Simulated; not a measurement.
Na on a Mg site in MgO, calculated

All numbers are calculated (PBE, collinear spin where a state has unpaired electrons to hold, no spin-orbit coupling; PAW set soft_2, 420 eV, k-mesh 2×2×2 shifted by half a step), not measured.

The relaxed host crystal (Kohn–Sham gap 4.46 eV over the whole zone):

```
CELL_PARAMETERS angstrom
0.00000 2.12679 2.12679
2.12679 0.00000 2.12679
2.12679 2.12679 0.00000
ATOMIC_POSITIONS crystal
Mg 0.00000 0.00000 0.00000
O 0.50000 0.50000 0.50000
```

Supercell of 32 atoms, rows of the matrix [[-1,3,-1],[3,-1,-1],[-1,-1,-1]] times the cell vectors; Na on a Mg site at (0.000, 0.000, 0.000) in fractions of the cell above. Atoms are relaxed at the host's cell; charged cells sit in a uniform background.

Problem. How does the lattice relax around the defect, and where do the electrons go?

Solution. Distances from the Na atom (Å), by shell of the perfect crystal:

```
shell  perfect crystal  charge 0  charge -1
  6 O             2.13      2.23       2.23
```

```
charge  moment of the cell (μB)  moment on Na (μB)  gap of the cell on the mesh (eV)                                carriers
     0                     1.00               0.00                              0.00  in a band of the host or near its edge
    -1                     0.00               0.00                              5.91                       none in the bands
```

On this mesh the host's own supercell has a gap of 5.90 eV.

Problem. What do these numbers say about the valence and the carriers?

Solution. At charge 0 a carrier lies in a band of the host or at its edge (levels aligned by the semicore states), so it isn't shown to be bound to the defect (semilocal functionals spread carriers too far and can miss a bound one), and no level is taken from that state.

No formation energy is given for the neutral state, since the neutral cell holds a carrier in a band.

No transition between neighbouring charges can be given. Lowest charge for a Fermi level at mid gap: -1, at the conduction band bottom: -1 (among the charges 0, -1). With the Fermi level at the valence band top the state -1 costs 4.56 eV, and 2.33 eV with the Fermi level at mid gap, which lies 2.23 eV above the valence band top; atoms are taken from and to the elements' standard states.

Caveats: semilocal functionals make gaps too small, which shifts levels too; small supercell, so energies and levels can be off by tenths of an eV; the atoms kept the symmetry of the start, so a distorted state could lie lower; the program doubts the potential alignment, as is usual in cells this small.

Sodium enters as Na⁺ in both charge states. With one valence electron fewer than magnesium, it leaves a hole in the O 2p valence states when the cell is neutral. This fits the cell moment of 1.00 μB with none on Na. The extra electron at charge -1 fills that hole, restoring a closed shell and a gap almost equal to the host's.

The neighbouring oxygens move out from 2.13 to 2.23 Å because Na⁺ is larger than Mg²⁺ and attracts them less strongly. That the distance is the same in both states suggests that the hole is spread over many oxygens.

Experiment, however, finds the hole of the neutral centre trapped on a single oxygen beside Na. The spread-out hole probably reflects self-interaction error together with the symmetric relaxation, and is no evidence for a shallow acceptor or p-type conduction.

The cost of 4.56 eV refers to metal-rich conditions. Oxygen-rich conditions should lower it, since magnesium gains more energy than sodium on oxidation, per metal atom.

Run times: 6 of the runs behind this took 0.48 to 12 s of wall time each (median 2.3 s), on 8 threads of Arm Neoverse V2. For example: PBE cell relaxation (2 atoms), 1.4 s; PBE single point (32 atoms), 1.5 s; PBE phonon run, 3.3 s; PBE relaxation (2 runs, 32 atoms), 3.2 to 12 s each. Launch command: `dft run input.yaml --threads 8 --pin off --max-ram 16384MiB --backend cpu --events-out ev --progress --plain --runs-dir out`. Each time covers all that its run computed. The machines were shared, and the program was a development build.
